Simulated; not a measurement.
CO on several surfaces: where does it stick?

Plane-wave DFT, PBE+D3(BJ), scalar-relativistic PAW potentials, cutoff 420 eV, no spin-orbit coupling; no spin polarisation. One CO on the relaxed slab of each surface, relaxed from 2 to 3 starts; the lowest end is kept. E_ads counts from the clean slab and the free molecule, negative is bound, no zero-point or thermal terms.

| surface | area per molecule (Å²) | slab thickness (Å) |
| --- | --- | --- |
| InP (Fm-3m)(100), top plane InP | 60 | 5.5 |
| W (Im-3m)(110), top plane W | 28 | 4.5 |
| ZnS (F-43m)(110), top plane ZnS | 41 | 5.7 |

Q: Order the surfaces by binding, and say what becomes of the molecule.

A:
```csv
surface,E_ads (eV),ends as,lowest atom over the slab (Å)
"W (Im-3m)(110), top plane W",-1.90,one piece,1.69
"ZnS (F-43m)(110), top plane ZnS",-0.43,one piece,1.44
"InP (Fm-3m)(100), top plane InP",-0.21,one piece,2.77
```

Q: What does that mean for selective growth or etching at 400 K?

A: Where it stays in one piece the residence time is τ = 10⁻¹³ s × exp(−E_ads/k_BT): W (Im-3m)(110), top plane W 10^11 s, ZnS (F-43m)(110), top plane ZnS 10^-8 s, InP (Fm-3m)(100), top plane InP 10^-10 s. Times of over a second mean that it doesn't desorb within a process step: it stays, reacts or is displaced. The spread of 1.69 eV between the strongest and the weakest surface is 49 k_BT, which favours W (Im-3m)(110), top plane W. Selectivity in a process also hangs on barriers, coverage, defects and the groups that really cover the surface; few starts were tried, so lower ends can exist.

Spin-orbit coupling, left out, matters for the members with heavy elements. The ideal cut has dangling bonds and almost no gap in InP (Fm-3m)(100), top plane InP; real faces reconstruct or are closed and bind more weakly. Slabs are thin, meshes coarse (errors of a tenth or two of an eV), and their faces ideal or simply closed, not reconstructed as in a reactor.

Cost: about 190 core-minutes for the runs cited, on Intel Xeon 6975P-C (Granite Rapids), AMD EPYC 7R43 (Zen 3), Arm Neoverse V1 (shared hosts).